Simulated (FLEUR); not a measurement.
# MgSc (Pm-3m) in FLEUR: notebook

One crystal, MgSc, is run at these levels: PBE; tasks: equation of state.

Program: FLEUR MaX-R8.1 (later development tree). These are calculated values, not measurements. Logs are shortened: lines on timing, memory, paths and dates and some standing lists are left out, and cuts for length are marked.

### 1 Starting point

Symmetry: Pm-3m, No. 221, cubic system. The conventional cell has a = 3.596 Å, b = 3.596 Å, c = 3.596 Å, α = 90.00°, β = 90.00°, γ = 90.00°. Around Sc (site symmetry m-3m) lie 8 Mg at 3.11 Å. Mg (site symmetry m-3m) has 8 Sc at 3.11 Å as nearest neighbours.

The cell comes from a database or a generator and needn't be the stable form of this composition.

### 2 Equation of state, PBE, 21.86 Å³/atom (volume scaled by 0.94)

Contents of inp.xml:

```xml
<?xml version="1.0" encoding="UTF-8" standalone="no"?>
<fleurInput fleurInputVersion="0.39">
   <comment>
      MgSc                                                                                                
   </comment>
   <calculationSetup>
      <cutoffs Kmax="4.1" Gmax="12.7" GmaxXC="12.7" numbands="0"/>
      <scfLoop itmax="60" minDistance="0.00001" maxIterBroyd="15" imix="Anderson" alpha="0.05" precondParam="0.0" spinf="2.0" sdNocoIR="T"/>
      <coreElectrons ctail="T" frcor="F" kcrel="0" coretail_lmax="0"/>
      <xcFunctional name="pbe" relativisticCorrections="F"/>
      <magnetism jspins="1"/>
      <soc l_soc="F" theta="0.0" phi="0.0" spav="F"/>
      <expertModes spex="0" secvar="F"/>
      <geometryOptimization l_f="F" forcealpha="1.0" forcemix="BFGS" epsdisp="0.0005" epsforce="0.0002"/>
      <ldaU l_linMix="F" mixParam="0.05" spinf="1.0"/>
   </calculationSetup>
   <cell>
      <bzIntegration valenceElectrons="21.0" mode="hist" fermiSmearingEnergy="0.00183747">
         <kPointListSelection listName="default-1"/>
         <!-- k-points included here -->
         <xi:include xmlns:xi="http://www.w3.org/2001/XInclude" href="kpts.xml"> </xi:include>
      </bzIntegration>
      <!-- symmetry operations included here -->
      <xi:include xmlns:xi="http://www.w3.org/2001/XInclude" href="sym.xml"> </xi:include>
      <bulkLattice scale="0.9795861087">
         <bravaisMatrix>
            <row-1>    6.7963078640780639     0.0000000000000000     0.0000000000000000</row-1>
            <row-2>    0.0000000000000000     6.7963078640780639     0.0000000000000000</row-2>
            <row-3>    0.0000000000000000     0.0000000000000000     6.7963078640780639</row-3>
         </bravaisMatrix>
      </bulkLattice>
   </cell>
   <atomSpecies>
      <species name="Scandium (Sc)" element="Sc" atomicNumber="21">
         <mtSphere radius="2.66" gridPoints="879" logIncrement="0.014"/>
         <atomicCutoffs lmax="11" lnonsphr="8"/>
         <electronConfig flipSpins="F">
            <coreConfig>(1s1/2) (2s1/2) (2p1/2) (2p3/2)</coreConfig>
            <valenceConfig>(3s1/2) (3p1/2) (3p3/2) (4s1/2) (3d3/2) (3d5/2)</valenceConfig>
            <stateOccupation state="(3d3/2)" spinUp="0.200000" spinDown="0.200000"/>
            <stateOccupation state="(3d5/2)" spinUp="0.300000" spinDown="0.300000"/>
         </electronConfig>
         <energyParameters s="4" p="4" d="3" f="4"/>
         <lo type="SCLO" l="0" n="3" eDeriv="0"/>
         <lo type="SCLO" l="1" n="3" eDeriv="0"/>
         <lo type="SCLO" l="1" n="3" eDeriv="1"/>
         <lo type="SCLO" l="2" n="3" eDeriv="2"/>
         <lo type="SCLO" l="3" n="4" eDeriv="2"/>
      </species>
      <species name="Magnesium (Mg)" element="Mg" atomicNumber="12">
         <mtSphere radius="2.48" gridPoints="847" logIncrement="0.014"/>
         <atomicCutoffs lmax="10" lnonsphr="8"/>
         <electronConfig flipSpins="F">
            <coreConfig>(1s1/2)</coreConfig>
            <valenceConfig>(2s1/2) (2p1/2) (2p3/2) (3s1/2)</valenceConfig>
         </electronConfig>
         <energyParameters s="3" p="2" d="3" f="4"/>
         <lo type="SCLO" l="0" n="2" eDeriv="0"/>
         <lo type="HELO" l="1" n="3" eDeriv="0"/>
         <lo type="HELO" l="1" n="3" eDeriv="1"/>
         <lo type="SCLO" l="2" n="3" eDeriv="2"/>
         <lo type="SCLO" l="3" n="4" eDeriv="2"/>
      </species>
   </atomSpecies>
   <atomGroups>
      <atomGroup species="Scandium (Sc)">
         <relPos label="                   1">1.000/2.000 1.000/2.000 1.000/2.000</relPos>
         <force calculate="T" relaxXYZ="TTT"/>
      </atomGroup>
      <atomGroup species="Magnesium (Mg)">
         <relPos label="                   2">.0000000000 .0000000000 .0000000000</relPos>
         <force calculate="T" relaxXYZ="TTT"/>
      </atomGroup>
   </atomGroups>
   <output dos="F" band="F" slice="F">
      <checks vchk="F" cdinf="F"/>
      <bandDOS minEnergy="-.5*Htr" maxEnergy="0.5*Htr" sigma="0.015" storeEVData="T"/>
      <vacuumDOS vacdos="F" integ="F" star="F" nstars="0" locx1="0.0" locy1="0.0" locx2="0.0" locy2="0.0" nstm="0" tworkf="0.0"/>
      <unfoldingBand unfoldBand="F" supercellX="1" supercellY="1" supercellZ="1"/>
      <plotting iplot="0" polar="F">
         <plot TwoD="T" vec1="  1.0  0.0  0.0" vec2="  0.0  1.0  0.0" vec3="  0.0  0.0  1.0" zero="  0.0  0.0  0.0" file="plot"/>
      </plotting>
      <chargeDensitySlicing numkpt="0" minEigenval="0.0" maxEigenval="0.0" nnne="0" pallst="F"/>
      <specialOutput eonly="F"/>
      <moessbauerParams electricFieldGradient="T" isomerShift="T" coreHyperfine="T" valenceHyperfine="T"/>
      <magneticCircularDichroism mcd="F" energyLo="-10.0" energyUp="0.0"/>
   </output>
  <!-- We include the file relax.xml here to enable relaxations (see documentation) -->
  <xi:include xmlns:xi="http://www.w3.org/2001/XInclude" href="relax.xml"> <xi:fallback/> </xi:include>
</fleurInput>
```

Potentials or basis: all-electron, FLAPW.

The run is started by

```sh
$ inpgen -f crystal.txt -profile fastHighL
$ # inp.xml edited to the form shown
$ fleur_MPI
```

The program printed:

```text
Welcome to FLEUR        (www.flapw.de)
      MaX-Release 8.1          (www.max-centre.eu)

 ========== k-point set info ==========
 Selected k-point list: default-1
 k-point list type: mesh
 7 x 7 x 7
 Number of k points: 20

 ------------Calculation Setup---------------------------
 Number of MPI-tasks      :            1
 Number of PE/node        :            1
 Number of OMP-threads    :            1
 Most efficient MPI parallelization for:
           1           2           4           5          10          20
 Additional eigenvalue parallelization possible
 Number of basis functions:          424
 Approximate size of matrices (H+S) per k-point:         0.003 GB
 --------------------------------------------------------
 Iteration:     1   Distance:       2.79280345 me/bohr^3
 Iteration:     2   Distance:       2.59506719 me/bohr^3
 Iteration:     3   Distance:       1.34114122 me/bohr^3
 Iteration:     4   Distance:       0.70537640 me/bohr^3
 Iteration:     5   Distance:       0.22241063 me/bohr^3
 Iteration:     6   Distance:       0.05047752 me/bohr^3
 Iteration:     7   Distance:       0.05052665 me/bohr^3
 Iteration:     8   Distance:       0.01018468 me/bohr^3
 Iteration:     9   Distance:       0.00194637 me/bohr^3
 Iteration:    10   Distance:       0.00329928 me/bohr^3
 Iteration:    11   Distance:       0.00017403 me/bohr^3
 Iteration:    12   Distance:       0.00006002 me/bohr^3
 Iteration:    13   Distance:       0.00002316 me/bohr^3
 Iteration:    14   Distance:       0.00000492 me/bohr^3

 ********************************************************************
 Run finished successfully
 Stop message:
   all done
 ********************************************************************
```

out.xml (last iteration):

```text
<iteration numberForCurrentRun="   14" overallNumber="   14">
         <energyParameters units="Htr">
            <atomicEP atomType="1" spin="1" branch="4s" branchLowest="-1.61" branchHighest="1.64" value="0.1491866242"/>
            <atomicEP atomType="1" spin="1" branch="4p" branchLowest="-0.80" branchHighest="2.08" value="0.2588274498"/>
            <atomicEP atomType="1" spin="1" branch="3d" branchLowest="-9.99" branchHighest="0.45" value="0.2458803166"/>
            <atomicEP atomType="1" spin="1" branch="4f" branchLowest="-9.99" branchHighest="2.48" value="0.5353339804"/>
            <loAtomicEP atomType="1" spin="1" branch="3s" branchLowest="-17.03" branchHighest="-1.61" value="-1.6242588915"/>
            <loAtomicEP atomType="1" spin="1" branch="3p" branchLowest="-13.87" branchHighest="-0.80" value="-0.8390886575"/>
            <loAtomicEP atomType="1" spin="1" branch="3p" branchLowest="-13.87" branchHighest="-0.80" value="-0.8390886575"/>
            <loAtomicEP atomType="1" spin="1" branch="3d" branchLowest="-9.99" branchHighest="0.45" value="0.2455951418"/>
            <loAtomicEP atomType="1" spin="1" branch="4f" branchLowest="-9.99" branchHighest="2.48" value="0.5353362223"/>
            <atomicEP atomType="2" spin="1" branch="3s" branchLowest="-2.55" branchHighest="1.26" value="0.1256253173"/>
            <atomicEP atomType="2" spin="1" branch="2p" branchLowest="-9.99" branchHighest="-1.32" value="-1.3284646900"/>
            <atomicEP atomType="2" spin="1" branch="3d" branchLowest="-9.99" branchHighest="1.86" value="0.4155343432"/>
            <atomicEP atomType="2" spin="1" branch="4f" branchLowest="-9.99" branchHighest="3.41" value="0.5809332014"/>
            <loAtomicEP atomType="2" spin="1" branch="2s" branchLowest="-45.90" branchHighest="-2.55" value="-2.5535676680"/>
            <heloAtomicEP atomType="2" spin="1" branch="3p" branchLowest="1.04" branchHighest="1.04" value="1.0430838353"/>
            <heloAtomicEP atomType="2" spin="1" branch="3p" branchLowest="1.04" branchHighest="1.04" value="1.0430838353"/>
            <loAtomicEP atomType="2" spin="1" branch="3d" branchLowest="-9.99" branchHighest="1.86" value="0.4155345714"/>
            <loAtomicEP atomType="2" spin="1" branch="4f" branchLowest="-9.99" branchHighest="3.41" value="0.5809355497"/>
         </energyParameters>
         <eigenvalues>
            <eigenvaluesAt spin="1" ikpt="1" k_x="0.00000000" k_y="0.00000000" k_z="0.00000000">
                      -2.5535803787       -1.6246715082       -1.3318910940       -1.3318910940       -1.3318910940
                      -0.8374877113       -0.8374877113       -0.8374877113       -0.0262468683        0.1935072014
                       0.1935072014        0.2937679486        0.2937679486        0.2937679486        0.4005153843
                       0.4005153843        0.4005153843
            </eigenvaluesAt>
            <eigenvaluesAt spin="1" ikpt="2" k_x="0.00000000" k_y="0.00000000" k_z="0.14285714">
                      -2.5535788595       -1.6246197602       -1.3319280551       -1.3318873732       -1.3318873732
                      -0.8382223959       -0.8374281598       -0.8374281598       -0.0162800845        0.1896252111
                       0.1974815616        0.2822773074        0.2822773074        0.2947498210        0.3623256859
                       0.4194316326        0.4194316326
            </eigenvaluesAt>
            <eigenvaluesAt spin="1" ikpt="3" k_x="0.00000000" k_y="0.00000000" k_z="0.28571429">
                      -2.5535755255       -1.6245035811       -1.3320114104       -1.3318789269       -1.3318789269
                      -0.8398631346       -0.8372941158       -0.8372941158        0.0125763381        0.1639803227
                       0.2073152575        0.2632409576        0.2632409576        0.2969965812        0.3288089433
                       0.4611524295        0.4611524295
            </eigenvaluesAt>
            <eigenvaluesAt spin="1" ikpt="4" k_x="0.00000000" k_y="0.00000000" k_z="0.42857143">
                      -2.5535728361       -1.6244102974       -1.3320780393       -1.3318720624       -1.3318720624
                      -0.8411685088       -0.8371863908       -0.8371863908        0.0573177883        0.1122571215
                       0.2163817745        0.2513747041        0.2513747041        0.2988395794        0.3276692374
                       0.4570854505        0.5090552792
            </eigenvaluesAt>
         </eigenvalues>
         <bandgap value="0.0904584314" units="eV"/>
         <sumValenceSingleParticleEnergies value="-20.7288176708" units="Htr"/>
         <FermiEnergy value="0.2000248291" units="Htr"/>
         <valenceDensity>
            <mtCharges spin="1">
               <mtCharge atomType="1" total="9.4736242" s="2.2569699" p="6.1665242" d="1.0445587" f="0.0052677"/>
               <mtCharge atomType="2" total="8.9131326" s="2.4664833" p="6.3978601" d="0.0460111" f="0.0021078"/>
            </mtCharges>
            <spinDependentCharge spin="1" total="21.0000000" interstitial="2.6132431" mtSpheres="18.3867569"/>
            <totalCharge value="21.0000000000"/>
         </valenceDensity>
         <coreStates atomType="     1" atomicNumber=" 21" spin="1" kinEnergy="    714.9405598029" eigValSum="   -439.6006804521" lostElectrons=" 0.000000">
            <state n="1" l="0" j="0.5" energy="-161.1724578486" weight="1.0000000000"/>
            <state n="2" l="0" j="0.5" energy="-17.0292533931" weight="1.0000000000"/>
            <state n="2" l="1" j="0.5" energy="-13.9799258439" weight="1.0000000000"/>
            <state n="2" l="1" j="1.5" energy="-13.8093515702" weight="2.0000000000"/>
         </coreStates>
         <coreStates atomType="     2" atomicNumber=" 12" spin="1" kinEnergy="    135.0358516224" eigValSum="    -91.7997981836" lostElectrons=" 0.000000">
            <state n="1" l="0" j="0.5" energy="-45.8998990918" weight="1.0000000000"/>
         </coreStates>
         <allElectronCharges>
            <spinDependentCharge spin="1" total="33.0000000" interstitial="2.6132431" mtSpheres="30.3867569"/>
            <totalCharge value="32.9999999999"/>
         </allElectronCharges>
         <moessbauerParams unitsHFF="kG" unitsIS="e/bohr^3" unitsEFG="Htr/bohr^2">
            <coreIsomerShift atomType="1" isTotal="7200.99030">
               <shell n="1" l="0" isomerShift="6626.45660"/>
               <shell n="2" l="0" isomerShift="572.62644"/>
               <shell n="2" l="1" isomerShift="1.90726"/>
            </coreIsomerShift>
            <coreIsomerShift atomType="2" isTotal="1089.17685">
               <shell n="1" l="0" isomerShift="1089.17685"/>
            </coreIsomerShift>
            <isomerShift atomType="1" nucleusRadius="0.0000840" averageDensity="7280.15836"/>
            <isomerShift atomType="2" nucleusRadius="0.0000684" averageDensity="1161.16624"/>
            <electricFieldGradient atomType="1" VXX="0.00000" VYY="0.00000" VZZ="0.00000" asymParam="0.00000">
            </electricFieldGradient>
            <electricFieldGradient atomType="2" VXX="0.00000" VYY="0.00000" VZZ="0.00000" asymParam="0.00000">
            </electricFieldGradient>
         </moessbauerParams>
         <totalEnergy                                    value="     -964.5663011026" units="Htr">
            <sumOfEigenvalues                            value="     -552.1292963066">
               <coreElectrons value="-531.4004786357"/>
               <valenceElectrons value="-20.7288176708"/>
            </sumOfEigenvalues>
            <densityCoulombPotentialIntegral value="-1451.8106262094"/>
            <densityEffectivePotentialIntegral value="-1523.6783173588"/>
            <chargeDenXCDenIntegral value="-55.5623592031"/>
            <FockExchangeEnergyValence value="0.0000000000"/>
            <FockExchangeEnergyCore value="0.0000000000"/>
            <atomTypeDependentContributions atomType="1">
               <electronNucleiInteractionDifferentMTs value="904.3470635385"/>
               <MadelungTerm value="-7.7922867477"/>
            </atomTypeDependentContributions>
            <atomTypeDependentContributions atomType="2">
               <electronNucleiInteractionDifferentMTs value="238.7150705407"/>
               <MadelungTerm value="-3.7932290201"/>
            </atomTypeDependentContributions>
            <tkbTimesEntropy value="0.0005620522"/>
            <freeEnergy value="-964.5668631548"/>
            <extrapolationTo0K value="-964.5665821287"/>
         </totalEnergy>
         <densityConvergence units="me/bohr^3">
            <chargeDensity spin="1" distance="0.0000049155"/>
         </densityConvergence>
      </iteration>
```

Run time: 24 s. Hardware: 1 thread of Arm Neoverse V1, shared host; peak memory 0.07 GiB.

What came out:

```
Free energy                                           : -26247.2015 eV
Band gap on the k mesh                                : none (metal or under the smearing width)
Valence electrons inside the program's atomic spheres : Sc 9.47; Mg 8.91 (radii Sc 2.66, Mg 2.48 bohr)
```

### 3 Equation of state, PBE, 22.33 Å³/atom (volume scaled by 0.96)

inp.xml, as its differences from that of step 2:

```diff
@@ -24,3 +24,3 @@
       <xi:include xmlns:xi="http://www.w3.org/2001/XInclude" href="sym.xml"> </xi:include>
-      <bulkLattice scale="0.9795861087">
+      <bulkLattice scale="0.9864848297">
          <bravaisMatrix>
```

Potentials or basis: all-electron, FLAPW.

The run is started by

```sh
$ inpgen -f crystal.txt -profile fastHighL
$ # inp.xml edited to the form shown
$ fleur_MPI
```

Wall time 27 s (1 thread of Arm Neoverse V1, shared host); peak memory 0.07 GiB.

Results (log left out):

```yaml
Free_energy: -26247.2176 eV
Band_gap_on_the_k_mesh: none (metal or under the smearing width)
Valence_electrons_inside_the_program's_atomic_spheres: Sc 9.45; Mg 8.89 (radii Sc 2.66, Mg 2.48 bohr)
```

### 4 Equation of state, PBE, 22.79 Å³/atom (volume scaled by 0.98)

inp.xml, as its differences from that of step 3:

```diff
@@ -24,3 +24,3 @@
       <xi:include xmlns:xi="http://www.w3.org/2001/XInclude" href="sym.xml"> </xi:include>
-      <bulkLattice scale="0.9864848297">
+      <bulkLattice scale="0.9932883884">
          <bravaisMatrix>
```

The run is started by

```sh
$ inpgen -f crystal.txt -profile fastHighL
$ # inp.xml edited to the form shown
$ fleur_MPI
```

It took 26 s on 1 thread of Arm Neoverse V1, shared host; peak memory 0.07 GiB.

Results (log left out):

| Item | Value |
| --- | --- |
| Free energy | -26247.2268 eV |
| Band gap on the k mesh | none (metal or under the smearing width) |
| Valence electrons inside the program's atomic spheres | Sc 9.43; Mg 8.88 (radii Sc 2.66, Mg 2.48 bohr) |

### 5 Equation of state, PBE, 23.26 Å³/atom

inp.xml, as its differences from that of step 4:

```diff
@@ -24,3 +24,3 @@
       <xi:include xmlns:xi="http://www.w3.org/2001/XInclude" href="sym.xml"> </xi:include>
-      <bulkLattice scale="0.9932883884">
+      <bulkLattice scale="1.0000000000">
          <bravaisMatrix>
```

The run is started by

```sh
$ inpgen -f crystal.txt -profile fastHighL
$ # inp.xml edited to the form shown
$ fleur_MPI
```

It took 26 s on 1 thread of Arm Neoverse V1, shared host; peak memory 0.07 GiB.

The run converged. Its results:

```yaml
Free_energy: -26247.2297 eV
Band_gap_on_the_k_mesh: none (metal or under the smearing width)
Valence_electrons_inside_the_program's_atomic_spheres: Sc 9.41; Mg 8.86 (radii Sc 2.66, Mg 2.48 bohr)
```

### 6 Equation of state, PBE, 23.72 Å³/atom (volume scaled by 1.02)

inp.xml, as its differences from that of step 5:

```diff
@@ -24,3 +24,3 @@
       <xi:include xmlns:xi="http://www.w3.org/2001/XInclude" href="sym.xml"> </xi:include>
-      <bulkLattice scale="1.0000000000">
+      <bulkLattice scale="1.0066227096">
          <bravaisMatrix>
```

Potentials or basis: all-electron, FLAPW.

The run is started by

```sh
$ inpgen -f crystal.txt -profile fastHighL
$ # inp.xml edited to the form shown
$ fleur_MPI
```

Run time: 28 s. Hardware: 1 thread of Arm Neoverse V1, shared host; peak memory 0.07 GiB.

The run converged. Its results:

* Free energy: -26247.2268 eV
* Band gap on the k mesh: none (metal or under the smearing width)
* Valence electrons inside the program's atomic spheres: Sc 9.40; Mg 8.84 (radii Sc 2.66, Mg 2.48 bohr)

### 7 Equation of state, PBE, 24.19 Å³/atom (volume scaled by 1.04)

inp.xml, as its differences from that of step 6:

```diff
@@ -24,3 +24,3 @@
       <xi:include xmlns:xi="http://www.w3.org/2001/XInclude" href="sym.xml"> </xi:include>
-      <bulkLattice scale="1.0066227096">
+      <bulkLattice scale="1.0131594038">
          <bravaisMatrix>
```

The run is started by

```sh
$ inpgen -f crystal.txt -profile fastHighL
$ # inp.xml edited to the form shown
$ fleur_MPI
```

Run time: 27 s. Hardware: 1 thread of Arm Neoverse V1, shared host; peak memory 0.07 GiB.

Results (log left out):

| Item | Value |
| --- | --- |
| Free energy | -26247.2187 eV |
| Band gap on the k mesh | none (metal or under the smearing width) |
| Valence electrons inside the program's atomic spheres | Sc 9.38; Mg 8.83 (radii Sc 2.66, Mg 2.48 bohr) |

### 8 Equation of state, PBE, 24.65 Å³/atom (volume scaled by 1.06)

inp.xml, as its differences from that of step 7:

```diff
@@ -24,3 +24,3 @@
       <xi:include xmlns:xi="http://www.w3.org/2001/XInclude" href="sym.xml"> </xi:include>
-      <bulkLattice scale="1.0131594038">
+      <bulkLattice scale="1.0196128224">
          <bravaisMatrix>
```

The run is started by

```sh
$ inpgen -f crystal.txt -profile fastHighL
$ # inp.xml edited to the form shown
$ fleur_MPI
```

Run time: 28 s. Hardware: 1 thread of Arm Neoverse V1, shared host; peak memory 0.07 GiB.

Results (log left out):

```yaml
Free_energy: -26247.2058 eV
Band_gap_on_the_k_mesh: none (metal or under the smearing width)
Valence_electrons_inside_the_program's_atomic_spheres: Sc 9.36; Mg 8.82 (radii Sc 2.66, Mg 2.48 bohr)
```

### 9 Equation of state, PBE

Potentials or basis: all-electron, FLAPW.

No new run: the results of the series are fitted here.

What came out:

- Equilibrium volume: 23.25 Å³/atom
- Bulk modulus: 50 GPa
- Pressure derivative of the bulk modulus: 3.8

Energy against volume, from the lowest point:
```
volume (Å³/atom)  energy (meV/atom)
          21.864              14.10
          22.329               6.03
          22.794               1.43
          23.259               0.00
          23.724               1.44
          24.189               5.49
          24.655              11.92
```
